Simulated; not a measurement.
A run of the program:

File input.yaml:

```yaml
crystal:
  lattice:
    - [0.0, 2.566, 2.566]
    - [2.566, 0.0, 2.566]
    - [2.566, 2.566, 0.0]
  atoms:
    - { symbol: Nd, position: [0.5, 0.5, 0.5], spin: 3.0 }
    - { symbol: "N", position: [0.0, 0.0, 0.0] }
hamiltonian:
  xc: lda
  pseudopotentials: { kind: paw }
magnetization:
  spin_polarized: true
kpoints:
  mp_grid: { grid: [9, 9, 9] }
  band_path:
    path:
      - [[0.0, 0.0, 0.0], [0.5, 0.0, 0.5], [0.5, 0.25, 0.75], [0.375, 0.375, 0.75], [0.0, 0.0, 0.0], [0.5, 0.5, 0.5], [0.625, 0.25, 0.625], [0.5, 0.25, 0.75], [0.5, 0.5, 0.5], [0.375, 0.375, 0.75]]
      - [[0.625, 0.25, 0.625], [0.5, 0.0, 0.5]]
    npoints: 14
scf:
  occupations: { method: fermi_dirac, width: 0.05 }
  n_extra_bands: 6
output:
  forces: true
  stress: true
  eigenvalues: true
  fatbands: true
  write_density: true
  write_potential: true
  elf: true
  volumetric_format: npy
```

Potentials or basis: built-in PAW.

The run is started by

```sh
$ dft run input.yaml --threads 2 --pin off --max-ram 5632MiB --backend cpu --events-out ev --progress --plain --runs-dir out
```

Hardware: 2 threads of Intel(R) Xeon(R) Platinum 8259CL CPU @ 2.50GHz (Skylake/Cascade Lake), on a shared host.

Question: Estimate the wall time of this run.

Answer: Wall time 9.8 s on 2 threads of Intel(R) Xeon(R) Platinum 8259CL CPU @ 2.50GHz (Skylake/Cascade Lake), on a shared host, peak memory 0.39 GiB. Counts: scf iterations 13, plane waves 645, k points 35, bands 16.
